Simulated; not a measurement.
Slab: WSeS, a slab with vacuum.

```
W Se S
1.0
     3.24783    0.00000    0.00000
    -1.62392    2.81270    0.00000
     0.00000    0.00000   22.77338
W Se S
2 2 2
Direct
  0.33333 0.66667 0.45132
  0.00000 0.00000 0.15055
  0.00000 0.00000 0.37720
  0.00000 0.00000 0.52538
  0.33333 0.66667 0.21810
  0.33333 0.66667 0.08305
```

Base run:

| Quantity | Value |
| --- | --- |
| Program | unnamed code |
| Functional | PBEsol |
| Potentials or basis | built-in PAW |
| Cutoff | 420 eV (not typed: the program's choice for these potentials) |
| k mesh | 9 × 9 × 2 |
| Occupations | fermi-dirac, width 0.05 eV |
| Spin | no spin polarisation |
| Hubbard terms | W d U = 8 eV |

Its results: band gap on the k mesh 0.05 eV, direct; largest force 0.143 eV/Å.

Q: After a change of settings the same cell gave: band gap on the k mesh 0.27 eV, direct; largest force 0.110 eV/Å. Which change was it?
A. hubbard terms from W d U = 8 eV to none; hubbard projectors from ortho-atomic (the default) to none
B. hubbard terms from W d U = 8 eV to W d U = 4 eV
C. hubbard terms from W d U = 8 eV to W d U = 6 eV

A: C.

Caveats: spin-orbit coupling is left out, which moves the levels of the heavy elements; the PAW data sets come from PBE, with cores solved anew for the run's functional, which leaves a small shift of forces and pressure.

Wall-clock times with 6 atoms in the input: PBEsol+U band structure (7 runs), 22 to 40 s each; PBEsol band structure, 34 s. They ran on 2 threads of Intel Xeon 6975P-C (Granite Rapids). The times give a sense of scale, and aren't a controlled comparison. The hosts were shared with other jobs. The program was a development build.
